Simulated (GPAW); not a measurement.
# Ag2Au3 in GPAW: notebook

Aim: see how the results for Ag2Au3 move with the level of theory and the settings. Levels: RPBE, BEEF-vdW. Tasks: stm, density of states.

Everything below comes from runs of GPAW 26.7.0. Logs are shortened: lines on timing, memory, paths and dates and some standing lists are left out, and cuts for length are marked. The log counts tension as positive stress, the text compression.

### 1 The cell of the first run

The cell holds a slab with vacuum, 5 atoms: a = 2.935 Å, b = 2.935 Å, c = 24.394 Å, α = 90.00°, β = 90.00°, γ = 120.00°.

### 2 Stm, RPBE (the (0 0 1) slab of AgAu, cut from the database cell, not relaxed)

File run.py:

```python
import numpy as np
from ase.dft.bandgap import bandgap
from ase.dft.stm import STM
from ase.io import read, write
from gpaw import GPAW, PW

atoms = read('POSCAR')

calc = GPAW(mode=PW(450),
            xc='RPBE',
            kpts={'size': (10, 10, 1), 'gamma': True},
            occupations={'name': 'fermi-dirac', 'width': 0.05},
            nbands=59,
            convergence={'density': 1e-05, 'energy': 1e-05, 'bands': 'CBM+2.0'},
            maxiter=150,
            symmetry={'point_group': False},
            txt='gpaw.txt')
atoms.calc = calc
energy = atoms.get_potential_energy()
forces = atoms.get_forces()
calc.write('gs.gpw')
write('result.traj', atoms)
print(f'Energy: {energy:.6f} eV')
print('Forces (eV/A):')
print(forces.round(4))
print('Fermi level:', round(calc.get_fermi_level(), 4), 'eV')
print(f'Gap: {bandgap(calc)[0]:.4f} eV, direct: {bandgap(calc, direct=True)[0]:.4f} eV')

v = calc.get_electrostatic_potential().mean(axis=(0, 1))
z = np.arange(len(v)) * atoms.cell[2, 2] / len(v)
ef = calc.get_fermi_level()
np.savetxt('planar.dat', np.c_[z, v], fmt='%.4f')
below, above = np.interp([1.5, atoms.cell[2, 2] - 1.5], z, v) - ef
print(f'Work functions: bottom {below:.4f} eV, top {above:.4f} eV')
print('Dipole moment:', *calc.get_dipole_moment().round(5), 'e A')

atoms.calc = calc
stm = STM(atoms)
bias, ztip = 0.5, atoms.positions[:, 2].max() + 3.0
current = stm.get_averaged_current(bias, ztip)
x, y, height = stm.scan(bias, current)
np.savetxt('stm_height.dat', height - atoms.positions[:, 2].max(), fmt='%.3f')
x, y, image = stm.scan2(bias, ztip)
np.savetxt('stm_current.dat', image / image.mean(), fmt='%.3f')
print(f'Corrugation at constant current: {np.ptp(height):.4f} A')
```

File POSCAR:

```
Ag2Au3
1.0
    2.9351665953      0.0000000000      0.0000000000
   -1.4675832976      2.5419288359      0.0000000000
    0.0000000000      0.0000000000     24.3938101000
Au Ag Au Ag Au
1 1 1 1 1
Direct
    0.6666666700      0.3333333400      0.3074550457
    0.0000000000      0.0000000000      0.4037275229
    0.6666666700      0.3333333400      0.5000000000
    0.0000000000      0.0000000000      0.5962724771
    0.6666666700      0.3333333400      0.6925449543
```

Potentials or basis: the program's PAW data sets (release 1.2.1) made for this functional, pw.

Started as:

```console
$ OMP_NUM_THREADS=1 python run.py
```

gpaw.txt:

```text
__  _  _
 | _ |_)|_||  |
 |__||  | ||/\| - 26.7.0

Input parameters:
  mode=PW(ecut=450.00000000000006),
  convergence={'density': 1e-05, 'energy': 1e-05, 'bands': 'CBM+2.0'},
  kpts=MonkhorstPack(size=(10, 10, 1), gamma=True),
  maxiter=150,
  nbands=59,
  occupations=Occupations(name='fermi-dirac', width=0.05),
  symmetry=Symmetry(point_group=False),
  xc=XC(name='RPBE')

Diagonalizing LCAO Hamiltonian
Converting LCAO to pw mode

           Au

       Ag

           Au

       Ag

           Au

Atoms  # Å, Bohr magnetons
|   | symbol |        x |        y |         z |    initial magnetic moments |
|---|--------|----------|----------|-----------|-----------------------------|
| 0 |     Au | 1.467583 | 0.847310 |  7.500000 | ( 0.0000,  0.0000,  0.0000) |
| 1 |     Ag | 0.000000 | 0.000000 |  9.848453 | ( 0.0000,  0.0000,  0.0000) |
| 2 |     Au | 1.467583 | 0.847310 | 12.196905 | ( 0.0000,  0.0000,  0.0000) |
| 3 |     Ag | 0.000000 | 0.000000 | 14.545358 | ( 0.0000,  0.0000,  0.0000) |
| 4 |     Au | 1.467583 | 0.847310 | 16.893810 | ( 0.0000,  0.0000,  0.0000) |

Unit cell  # Å
| periodic |         x |        y |         z |   lengths |     angles |
|----------|-----------|----------|-----------|-----------|------------|
|      yes |  2.935167 | 0.000000 |  0.000000 |  2.935167 |  90.000000 |
|      yes | -1.467583 | 2.541929 |  0.000000 |  2.935167 |  90.000000 |
|      yes |  0.000000 | 0.000000 | 24.393810 | 24.393810 | 120.000000 |

Number of symmetries: 1
Symmetry operations  # r_c * U_cc + t_c -> r_c
|   | kind |            matrix            |
|---|------|------------------------------|
| 0 |  E   |  1, 0, 0,  0, 1, 0,  0, 0, 1 |

BZ-sampling:
  Number of BZ points: 100
  Number of IBZ points: 52

  Monkhorst-Pack size: [10, 10, 1]
  Monkhorst-Pack shift: [0.05, 0.05, 0.0]

K-points  # in reciprocal-cell coordinates
|     |                                coordinates |     weight |
|-----|--------------------------------------------|------------|
|   0 | (  0.00000000,   0.00000000,   0.00000000) | 0.01000000 |
|   1 | (  0.00000000,   0.10000000,   0.00000000) | 0.02000000 |
|   2 | (  0.00000000,   0.20000000,   0.00000000) | 0.02000000 |
|   3 | (  0.00000000,   0.30000000,   0.00000000) | 0.02000000 |
|   4 | (  0.00000000,   0.40000000,   0.00000000) | 0.02000000 |
|   5 | (  0.00000000,   0.50000000,   0.00000000) | 0.01000000 |
|   6 | (  0.10000000,  -0.40000000,   0.00000000) | 0.02000000 |
|   7 | (  0.10000000,  -0.30000000,   0.00000000) | 0.02000000 |
|   8 | (  0.10000000,  -0.20000000,   0.00000000) | 0.02000000 |
|   9 | (  0.10000000,  -0.10000000,   0.00000000) | 0.02000000 |
| ... |                                            |            |
|  51 | (  0.50000000,   0.50000000,   0.00000000) | 0.01000000 |

Plane wave coefficients: 3967
Cutoff: 450.00000000000006 eV

Spin-components: 1 (collinear spins)
Bands:           59
Projectors:      30
Spin-degeneracy: 2
Datatype:        complex128

Parallelization:
  kpt:    1
  domain: 1
  band:   1

Density:
  Valence electrons: 67.0
  Components: 1
  Grid points: [ 15  15 120]
  Charge: 0.0  # |e|

Potential:
  Grid points: [ 15  15 120]

species:
  Au:
    name:    Gold
    Z:       79.0
    valence: 11
    core:    68
    charge:  0.0  # [|e|]
    compensation charges:
      type: gauss
      rc: 0.42  # [Å]
      lmax: 2
    cutoffs:
      filter: 2.33  # [Å]
      core: 2.81  # [Å]
    projectors
    | kind |    occ | energy [eV] | rcut [Å] |
    |------|--------|-------------|----------|
    |   6s |  1.000 |      -5.611 |    1.323 |
    |   6p |  0.000 |      -0.793 |    1.323 |
    |   5d | 10.000 |      -6.824 |    1.323 |
    |    s |        |      21.600 |    1.323 |
    |    p |        |      26.419 |    1.323 |
    |    d |        |      20.388 |    1.323 |

    Using partial waves for Au as LCAO basis

  Ag:
    name:    Silver
    Z:       47.0
    valence: 17
    core:    30
    charge:  0.0  # [|e|]
    compensation charges:
      type: gauss
      rc: 0.40  # [Å]
      lmax: 2
    cutoffs:
      filter: 2.35  # [Å]
      core: 2.19  # [Å]
    projectors
    | kind |    occ | energy [eV] | rcut [Å] |
    |------|--------|-------------|----------|
    |   5s |  1.000 |      -4.277 |    1.286 |
    |   4p |  6.000 |     -58.523 |    1.328 |
    |   5p |  0.000 |      -0.755 |    1.328 |
    |   4d | 10.000 |      -7.386 |    1.180 |
    |    s |        |      22.934 |    1.286 |
    |    d |        |      19.826 |    1.180 |

    Using partial waves for Ag as LCAO basis

Reference energy: -1839051.543709  # eV

eigensolver:
  PPCG
  Converge bands: CBM+2.0
  niter=2

density mixing:
  MSR1-Mixer
  Pratt-step length: 0.05
  Maximum mixing coefficient: 0.75
  Old densities: 10
  SVD Regularization: 0.005
  Good broyden scale: 1.0
  Trust region scale: 1.0
  Backstep threshold: 4.0
  History deletion threshold: 6.0
  Fourier metric: weight=20.0, sigma=0.015

occupation numbers:
  Fermi-Dirac:
    width: 0.0500  # eV

poisson solver:
  ecut: 3600.0000000000005  # eV

xc functional:
  name: RPBE with 2 nearest neighbor stencil

convergence criteria:
- Maximum integral of absolute [dens]ity change: 1e-05 electrons / valence electron
- Maximum [total energy] change in last 3 cyles: 1e-05 eV / valence electron
- Maximum integral of absolute [eigenst]ate change: 4e-08 eV^2 / valence electron
maximum number of iterations: 150

SCF iterations
|iter     | |      energy | eigst |  dens |
|---------|-|-------------|-------|-------|
|iter:   1| |  -13.147532 | -0.13 |       |
|iter:   2| |  -13.006115 | -1.88 | -1.25 |
|iter:   3| |  -41.401124 | -0.59 | -1.26 |
|iter:   4| |  -83.851706 | +0.03 | -0.75 |
|iter:   5| |  -37.949432 | +0.55 | -0.44 |
|iter:   6| |  -18.733131 | -1.03 | -0.92 |
|iter:   7| |  -14.408609 | -2.15 | -1.13 |
|iter:   8| |  -12.733090 | -1.96 | -1.47 |
|iter:   9| |  -12.359401 | -2.61 | -1.78 |
|iter:  10| |  -12.338477 | -3.50 | -1.99 |
|iter:  11| |  -12.248658 | -3.64 | -2.05 |
|iter:  12| |  -12.191722 | -3.86 | -2.19 |
|iter:  13| |  -12.154450 | -4.04 | -2.34 |
|iter:  14| |  -12.140035 | -3.49 | -2.48 |
|iter:  15| |  -12.116951 | -3.56 | -2.24 |
|iter:  16| |  -12.112360 | -4.40 | -2.47 |
|iter:  17| |  -12.108102 | -4.09 | -2.69 |
|iter:  18| |  -12.107533 | -5.02 | -2.85 |
|iter:  19| |  -12.107534c| -5.85 | -3.38 |
|iter:  20| |  -12.107612c| -6.71 | -3.90 |
|iter:  21| |  -12.107597c| -7.50c| -4.30 |
|iter:  22| |  -12.107600c| -7.96c| -4.67 |
|iter:  23| |  -12.107596c| -7.75c| -4.85 |
|iter:  24| |  -12.107602c| -8.14c| -5.19c|

Converged in 24 steps
Energy contributions relative to reference atoms: (reference = -1839051.543709)

Energy contributions:
  Kinetic:         -27.683324
  Coulomb:          19.552522
  Zero:              0.757338
  External:          0.000000
  Xc:               -4.728407
  Entropy:          -0.011462
  Spinorbit:         0.000000
  ----------------------------
  Free energy:     -12.113333
  Extrapolated:    -12.107602

dipole moment: (0.286781, -21.203691, -0.000137)  # |e|*Ang

Fermi level: 1.814
Eigenvalues  # (at kpt = [0.000, 0.000, 0.000])
| band index |      eig [eV] | occ [0-2] |
|------------|---------------|-----------|
|          0 |       -53.532 |     2.000 |
|        ... |               |           |
|         28 |        -1.015 |     2.000 |
|         29 |        -0.772 |     2.000 |
|         30 |        -0.772 |     2.000 |
|         31 |        -0.675 |     2.000 |
|         32 |        -0.675 |     2.000 |
|         33 |        -0.635 |     2.000 |
[... 8 lines left out ...]
|         42 |        11.198 |     0.000 |
|         43 |        11.350 |     0.000 |
|        ... |               |           |
|         58 |        21.044 |     0.000 |

No gap
No difference between direct/indirect transitions

Forces  # eV/Ang
|        x |        y |        z |
|----------|----------|----------|
| -0.00000 |  0.00000 | -0.46453 |  # Au   0
| -0.00000 |  0.00000 |  0.08915 |  # Ag   1
| -0.00000 | -0.00000 | -0.00081 |  # Au   2
| -0.00000 |  0.00000 | -0.09011 |  # Ag   3
| -0.00000 | -0.00000 |  0.46385 |  # Au   4

# Writing to gs.gpw (mode='')
```

Run time: 6.5 min. Hardware: 1 thread of Arm Neoverse V2, shared host; peak memory 0.42 GiB.

What came out:

| Item | Value |
| --- | --- |
| Free energy | -12.1133 eV |
| Largest force | 0.465 eV/Å |
| Band gap on the k mesh | none (metal or under the smearing width) |
| Dipole across the slab | 0.00 e·Å |
| Work function of the upper face | 4.81 eV |
| Work function of the lower face | 4.81 eV |

Forces in eV/Å, atoms in the order of the input:
```
Au   0.000  0.000 -0.465
Ag   0.000  0.000  0.089
Au   0.000  0.000 -0.001
Ag   0.000  0.000 -0.090
Au   0.000  0.000  0.464
```

Levels at points of the mesh, in eV from the Fermi level:
```
           k point  band 31  band 32  band 33  band 34  band 35  band 36  band 37  band 38
(0.00, 0.00, 0.00)    -2.59    -2.49    -2.49    -2.45    -2.45    -0.69     0.27     4.19
(0.00, 0.50, 0.00)    -1.77     0.17     0.44     0.87     1.31     1.43     3.28     3.64
(0.50, 0.00, 0.00)    -1.77     0.17     0.44     0.87     1.31     1.43     3.28     3.64
(0.50, 0.50, 0.00)    -1.77     0.17     0.44     0.87     1.31     1.43     3.28     3.64
```

Caveat: there is no dipole correction.

### 3 Density of states, BEEF-vdW (the (0 0 1) slab of AgAu, cut from the database cell, not relaxed)

File run.py:

```python
import numpy as np
from ase.dft.bandgap import bandgap
from ase.io import read, write
from ase.units import Bohr
from gpaw import GPAW

atoms = read('Ag2Au3.xyz')
atoms.pbc = (True, True, False)

calc = GPAW(mode='lcao',
            h=0.16,
            basis='dzp',
            xc={'name': 'BEEF-vdW', 'backend': 'libvdwxc'},
            kpts={'size': (10, 10, 1), 'gamma': True},
            occupations={'name': 'fermi-dirac', 'width': 0.05},
            convergence={'density': 1e-05, 'energy': 1e-05},
            maxiter=150,
            poissonsolver={'dipolelayer': 'xy'},
            txt='gpaw.txt')
atoms.calc = calc
energy = atoms.get_potential_energy()
forces = atoms.get_forces()
calc.write('gs.gpw')
write('result.traj', atoms)
print(f'Energy: {energy:.6f} eV')
print('Forces (eV/A):')
print(forces.round(4))
print('Fermi level:', round(calc.get_fermi_level(), 4), 'eV')
print(f'Gap: {bandgap(calc)[0]:.4f} eV, direct: {bandgap(calc, direct=True)[0]:.4f} eV')

# fields on the real-space grid
write('density.cube', atoms, data=calc.get_pseudo_density() * Bohr**3)
write('potential.cube', atoms, data=calc.get_electrostatic_potential())

dense = calc.fixed_density(kpts={'size': (15, 15, 1), 'gamma': True}, update_fermi_level=True, txt='dos.txt')
ef = dense.get_fermi_level()
dos = dense.dos(shift_fermi_level=False)
energies = np.linspace(ef - 14, ef + 6, 401)
spins = [None]
columns = [energies] + [dos.raw_dos(energies, spin=s, width=0.0) for s in spins]
for symbol, l in [('Ag', 0), ('Ag', 1), ('Ag', 2), ('Au', 0), ('Au', 1), ('Au', 2)]:
    for s in spins:
        columns.append(sum(dos.raw_pdos(energies, a=a.index, l=l, spin=s, width=0.0)
                           for a in atoms if a.symbol == symbol))
np.savetxt('dos.dat', np.array(columns).T, fmt='%.4f')
print('Fermi level on the dense mesh:', round(ef, 4), 'eV')
```

File Ag2Au3.xyz:

```xyz
5
Lattice="2.9351665953 -0.0000000000 0.0000000000 -1.4675832976 2.5419288359 0.0000000000 0.0000000000 0.0000000000 24.3938101000" Properties=species:S:1:pos:R:3 pbc="T T T"
Au     1.4675832977      0.8473096289      7.5000000000
Ag     0.0000000000      0.0000000000      9.8484525250
Au     1.4675832977      0.8473096289     12.1969050500
Ag     0.0000000000      0.0000000000     14.5453575750
Au     1.4675832977      0.8473096289     16.8938101000
```

Potentials or basis: GPAW PAW data sets (gpaw-data 1.2.1), lcao:dzp.

Started as:

```console
$ OMP_NUM_THREADS=1 python run.py
```

It took 4.5 min on 1 thread of Arm Neoverse V2, shared host; peak memory 0.52 GiB.

It converged, with:

* Free energy: -1297.0608 eV
* Largest force: 0.607 eV/Å
* Band gap on the k mesh: none (metal or under the smearing width)
* Density of states at the Fermi level: 1.45 states/eV per cell

Forces in eV/Å, atoms in the order of the input:
```
Au   0.000  0.000 -0.607
Ag   0.000  0.000  0.137
Au   0.000  0.000  0.000
Ag   0.000  0.000 -0.137
Au   0.000  0.000  0.607
```

Levels at points of the mesh, in eV from the Fermi level:
| k point | band 30 | band 31 | band 32 | band 33 | band 34 | band 35 | band 36 | band 37 | band 38 | band 39 |
| --- | --- | --- | --- | --- | --- | --- | --- | --- | --- | --- |
| (0.00, 0.00, 0.00) | -2.84 | -2.75 | -2.74 | -2.74 | -2.71 | -2.71 | -0.63 | 0.45 | 5.23 | 7.79 |
| (0.50, 0.50, 0.00) | -2.05 | -2.05 | 0.30 | 0.66 | 1.20 | 1.50 | 1.53 | 3.27 | 3.68 | 5.33 |

States per cell in windows of 1 eV (zero at the Fermi level; states under -8 eV left out):
| from (eV) | total |
| --- | --- |
| -8.0 | 0.54 |
| -7.0 | 5.47 |
| -6.0 | 11.61 |
| -5.0 | 13.58 |
| -4.0 | 12.39 |
| -3.0 | 8.48 |
| -2.0 | 1.17 |
| -1.0 | 1.32 |
| 0.0 | 1.66 |
| 1.0 | 1.70 |
| 2.0 | 1.31 |
| 3.0 | 1.37 |
| 4.0 | 1.31 |
| 5.0 | 1.87 |

Caveat: the real-space grid adds noise to forces; the PAW data sets were made with another functional, which shifts forces and pressure a little; the basis of atomic orbitals isn't converged, which shifts pressures, moduli and gaps.
